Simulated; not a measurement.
The calculation used DFT PBE, scalar-relativistic, plane waves, PAW.

Settings: cutoff 420 eV, Γ-centred mesh 10×10×10 on the computed 2-atom cell, Gaussian smearing of 0.10 eV; no spin polarisation.

```
CELL_PARAMETERS angstrom
3.57745 -0.03458 0.02165
-0.03458 3.57745 -0.02165
0.02165 -0.02165 3.56746
ATOMIC_POSITIONS crystal
Y 0.96933 0.96933 0.00000
Cu 0.53067 0.53067 0.50000
```

Is this geometry at equilibrium? Which atom feels the largest force?

It isn't. Atom 1 (Y) feels (0.50, 0.50, 0.00) eV/Å, 0.714 eV/Å in size, and symmetry-related atoms feel the same size.

Give all forces and the stress.

```
atom Fx Fy Fz
  Y1   0.505   0.505  0.000
 Cu2  -0.505  -0.505  0.000
```
Stress (GPa, compression positive):
```
-3.40  1.84 -0.31
 1.84 -3.40  0.31
-0.31  0.31 -2.87
```

Time and hardware: the PBE single point behind this (2 atoms in its input) took 26 s of wall time on one thread (processor not recorded). The program was a development build.
